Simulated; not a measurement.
Relaxed bulk TlCrS₂:

```cif
data_structure
_symmetry_space_group_name_H-M 'P 1'
_symmetry_Int_Tables_number 1
_cell_length_a 7.7041
_cell_length_b 7.7041
_cell_length_c 7.7041
_cell_angle_alpha 27.102
_cell_angle_beta 27.102
_cell_angle_gamma 27.102
_cell_volume 83.72
loop_
_atom_site_label
_atom_site_type_symbol
_atom_site_fract_x
_atom_site_fract_y
_atom_site_fract_z
_atom_site_occupancy
Cr1 Cr 0.00012 0.00012 0.00012 1
Tl1 Tl 0.83395 0.83395 0.83395 1
S1 S 0.60962 0.60962 0.60962 1
S2 S 0.38961 0.38961 0.38961 1
```

Miller indices refer to the conventional cell of R3m (No. 160), a = 3.610 Å, b = 3.610 Å, c = 22.250 Å, α = 90.00°, β = 90.00°, γ = 120.00°. The bulk's gap is 0.05 eV.

Consider the (001) slab of 8 planes, 13.6 Å thick with 15 Å of vacuum as cut; outer planes Cr (top) and S (bottom), all atoms relaxed.

These are results of an electronic-structure code, DFT PBE, scalar-relativistic, plane waves, PAW, not measurements. Cutoff 420 eV; k points 12×12×1 on the computed 8-atom cell (Γ-centred); Gaussian smearing, width 0.05 eV; collinear spin from starting moments 0 0 0 2.99 0 0 0 2.99 μB. The cell repeats along c with a dipole correction in the vacuum.

Question: Give the surface energy (mean of both faces).

Answer: 2.45 J/m².

Question: Give the gap of the slab on the mesh.

Answer: None (metal or semimetal).

Question: Give the work function.

Answer: 2.91 eV (top), 5.86 eV (bottom).

Question: Estimate the dipole of the slab along +c, per cell.

Answer: 0.18 e·Å.

Question: Estimate the sequence of site moments over 0.05 μB in size, bottom to top.

Answer: S 0.10, S -0.07, Cr 2.74, S -0.06, Cr 3.21 μB.

Question: The top two planes lie 1.272 Å apart in the bulk. How does relaxation change this?

Answer: The spacing becomes 0.936 Å (-26.4 %).

Spin-orbit coupling is left out, which matters for the bands of heavy elements. Moments started parallel, and an antiferromagnetic order may lie lower. Gaps are read on the k points sampled, so a band crossing between them can be missed. Semilocal functionals without U can misjudge the magnetic state of such a slab.

Cost: 4 runs of about 17 core-minutes in all, on Intel Xeon Platinum 8488C (Sapphire Rapids) (shared hosts).